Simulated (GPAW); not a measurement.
The system is NiO2.

```xyz
3
Lattice="2.7988 0.0000 0.0000 -1.3994 2.4238 0.0000 0.0000 0.0000 4.6183" Properties=species:S:1:pos:R:3 pbc="T T T"
Ni    0.0000    0.0000    2.3091
O     0.0000    1.6159    1.3576
O     1.3994    0.8079    3.2607
```

The cell comes from a database or a generator and needn't be the stable form of this composition.

Base run:

- Program: GPAW 26.7.0
- Functional: LDA
- Potentials or basis: the program's PAW data sets (release 1.2.1) made for this functional
- Cutoff: 800 eV
- Basis: pw
- k mesh: 7 × 7 × 4
- Occupations: fermi-dirac, width 0.05 eV
- Spin: collinear spin, ferromagnetic start
- Starting moments: [1.0, 0.0, 0.0] μB

Its results: band gap on the k mesh 0.86 eV, indirect (least direct gap 1.17 eV); pressure -9.4 GPa; net moment 0.00 μB per cell; largest force 0.734 eV/Å.

**Question.** After a change of settings the same cell gave: band gap on the k mesh 0.93 eV, indirect (least direct gap 1.23 eV); pressure -0.9 GPa; net moment 0.00 μB per cell; largest force 0.196 eV/Å. Which change was it?
A. functional from LDA to PBE; potentials or basis from the program's PAW data sets (release 1.2.1) made for this functional to GPAW PAW data sets (gpaw-data 1.2.1)
B. functional from LDA to r2SCAN; potentials or basis from the program's PAW data sets (release 1.2.1) made for this functional to GPAW PAW data sets (gpaw-data 1.2.1)
C. functional from LDA to PBEsol; potentials or basis from the program's PAW data sets (release 1.2.1) made for this functional to PAW data sets generated in the run's folder for this functional

**Answer.** C.

Caveats: the stock nickel data set gives pressures a few GPa off other programs; the run has no moments, though such compounds are often magnetic; a magnetic state may lie lower.

Wall time of the runs with 3 atoms in the input: PBE band structure, 2.2 min; LDA band structure, 2.2 min; PBEsol band structure, 2.4 min; r2SCAN band structure, 5.9 min. They ran on one thread of Intel Xeon at 2.7 GHz. Each time covers all that its run computed. The hosts were shared with other jobs, which can slow a run.
